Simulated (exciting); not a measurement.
# AlAs under changes of volume

One of the cells (22.675 Å³/atom); the others are scaled copies at fixed shape and fractional positions:

```
As Al
1.0
     0.00000    2.83040    2.83040
     2.83040    0.00000    2.83040
     2.83040    2.83040    0.00000
As Al
1 1
Direct
  0.75000 0.75000 0.75000
  0.00000 0.00000 0.00000
```

```yaml
Program: exciting sodium
Functional: PBE
Potentials_or_basis: all-electron LAPW+lo, shipped species files, valence relativity iora*
rgkmax: 9
k_mesh: 8 × 8 × 8
Occupations: fermi-dirac, width 0.05 eV
Spin: no spin polarisation
```

| volume (Å³/atom) | energy over the lowest point (meV/atom) | gap on the mesh (eV) |
| --- | --- | --- |
| 21.314 | 50.09 | 1.34 |
| 21.768 | 30.29 | 1.38 |
| 22.221 | 15.81 | 1.42 |
| 22.675 | ? | ? |
| 23.128 | 1.19 | 1.48 |
| 23.582 | 0.00 | 1.52 |
| 24.035 | 2.54 | 1.55 |

Task: What does the run at 22.675 Å³/atom give?

Result: Energy over the lowest point 6.14 meV/atom; gap on the mesh 1.45 eV.

Worked out: A Birch-Murnaghan fit of order 3 (a polynomial in V^(-2/3)) to the other rows has its minimum at 23.49 Å³/atom with B0 = V·E''(V) = 68 GPa and B' = 4.0. It gives 6.28 meV/atom at 22.675 Å³/atom, against the run's 6.14. A straight line through the other rows of the gap, of slope 1.73 eV per unit of ln V, gives 1.45 eV, against the run's 1.45.

Energies are extrapolated to zero smearing.

A mesh can miss the band edges. Spin-orbit coupling on As is left out.

Run times: 7 timed runs behind this (PBE equation of state; inputs of 2 atoms) needed 2.2 to 2.9 min of wall time each (median 2.5 min), on one thread of Intel Xeon Platinum 8488C (Sapphire Rapids). Launch command: `OMP_NUM_THREADS=1 exciting_smp`. The hosts were shared, so the times are rough.
